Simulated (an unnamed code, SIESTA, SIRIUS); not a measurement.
# CaF2: 3 runs at one level of theory

```xyz
6
Lattice="3.5325 0.0000 0.0000 0.0000 4.1674 0.0000 0.0000 0.0000 5.9778" Properties=species:S:1:pos:R:3 pbc="T T T"
Ca    0.0000    3.5633    1.2070
Ca    0.0000    0.6041    4.1959
F     1.7663    3.7939    2.8698
F     0.0000    1.5287    2.0982
F     0.0000    2.6387    5.0871
F     1.7663    0.3735    5.8587
```

The cell comes from a database or a generator and needn't be the stable form of this composition.

Alike in all runs: task band structure; functional LDA; k mesh 8 × 7 × 5; occupations fermi-dirac, width 0.05 eV; no spin polarisation; no spin-orbit coupling. LDA stands for any of its common fits. Pressure is positive in compression and, in plane waves, holds the error of the finite cutoff. Gaps are the smaller of the mesh's and the band path's.

```
                                                                                                        program and potentials  plane-wave cutoff (eV)         notes  band gap (eV)  pressure (GPa)  largest force (eV/Å)
SIESTA, files PseudoDojo sr-lda-0.4.1-standard, DZP (energy shift 0.003 Ry; two zetas on semicore shells; d shell added on Ca)                       -  atomic basis           5.88           -7.81                 0.181
                                                                                 SIRIUS, all-electron FP-LAPW, apw+lo standard                       -             -           5.94               -                 0.198
                                                                               unnamed, all-electron LAPW, scalar-relativistic                       -             -           5.94           -7.55                 0.196
```

Force on atom 3 (F), eV/Å:

| program and potentials | x | y | z |
| --- | --- | --- | --- |
| SIESTA, files PseudoDojo sr-lda-0.4.1-standard, DZP (energy shift 0.003 Ry; two zetas on semicore shells; d shell added on Ca) | 0.000 | 0.168 | -0.067 |
| SIRIUS, all-electron FP-LAPW, apw+lo standard | 0.000 | 0.186 | -0.069 |
| unnamed code, all-electron LAPW, scalar-relativistic | 0.000 | 0.183 | -0.068 |

The band gap spans 5.88 (SIESTA, files PseudoDojo sr-lda-0.4.1-standard, DZP (energy shift 0.003 Ry; two zetas on semicore shells; d shell added on Ca)) to 5.94 eV (unnamed code, all-electron LAPW, scalar-relativistic), with all-electron results at 5.94. The pressure spans -7.81 (SIESTA, files PseudoDojo sr-lda-0.4.1-standard, DZP (energy shift 0.003 Ry; two zetas on semicore shells; d shell added on Ca)) to -7.55 GPa (unnamed code, all-electron LAPW, scalar-relativistic), with all-electron results at -7.55. The paths' points differ, which is worth about 0.01 eV. Rows in atomic bases carry the error of their basis and grid, which can be large.

The functional is the same throughout but for its coding, so the spread measures potentials, basis and numerics; runs on potential files found faulty are left out.

The gap of 5.94 eV in both all-electron runs fits a strongly ionic solid, with filled F p states at the valence edge and empty Ca s and d states above. It nevertheless lies far below the known gap of fluorite CaF2. The main cause is probably the local functional, whose Kohn-Sham gap lacks the derivative discontinuity, though the structure may contribute too: in this cell Ca has fewer F neighbours than in fluorite.

The negative pressures show a lattice under tension that would contract at this level of theory, in keeping with the usual LDA preference for short bonds. The force on atom 3, mainly along y, shows that the internal positions are not relaxed either, so the gap belongs to this fixed geometry and not to an LDA equilibrium structure. SIESTA gives the same picture with a slightly smaller gap and force, a difference that may come from its basis or its pseudopotentials. Without total energies for competing phases, nothing follows about this structure's stability relative to fluorite.

Wall times with 6 atoms in the input: LDA band structure in the unnamed code, 50 s on 4 threads of Intel Xeon at 2.5 GHz (Skylake/Cascade Lake). The hosts were shared with other jobs. The unnamed code was a development build.
